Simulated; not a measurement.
Starting structure of a cell relaxation (symmetry kept):

```yaml
crystal:
  lattice:
    - [0.00000, 3.28650, 3.28650]
    - [3.28650, 0.00000, 3.28650]
    - [3.28650, 3.28650, 0.00000]
  atoms:
    - { symbol: Li, position: [0.25000, 0.25000, 0.25000] }
    - { symbol: Li, position: [0.75000, 0.75000, 0.75000] }
    - { symbol: Li, position: [0.50000, 0.50000, 0.50000] }
    - { symbol: Sb, position: [0.00000, 0.00000, 0.00000] }
```

Method: DFT PBE, scalar-relativistic, plane waves, PAW.

Settings: cutoff 420 eV, Γ-centred mesh 8×8×8 on the computed 4-atom cell, Gaussian smearing of 0.02 eV; no spin polarisation.

What does it relax to?

The volume goes down by 0.19 Å³/atom to 17.56 Å³/atom, and the energy falls by 0.2 meV/atom. Final structure:
```cif
data_structure
_symmetry_space_group_name_H-M 'Fm-3m'
_symmetry_Int_Tables_number 225
_cell_length_a 6.5500
_cell_length_b 6.5500
_cell_length_c 6.5500
_cell_angle_alpha 90.000
_cell_angle_beta 90.000
_cell_angle_gamma 90.000
_cell_volume 281.02
loop_
_atom_site_label
_atom_site_type_symbol
_atom_site_symmetry_multiplicity
_atom_site_Wyckoff_symbol
_atom_site_fract_x
_atom_site_fract_y
_atom_site_fract_z
_atom_site_occupancy
Li1 Li 8 c 0.25000 0.75000 0.75000 1
Li2 Li 4 b 0.50000 0.00000 0.00000 1
Sb1 Sb 4 a 0.00000 0.00000 0.00000 1
```

Cost: 1 run of about 0.17 core-minutes, on Arm Neoverse V1 (shared hosts).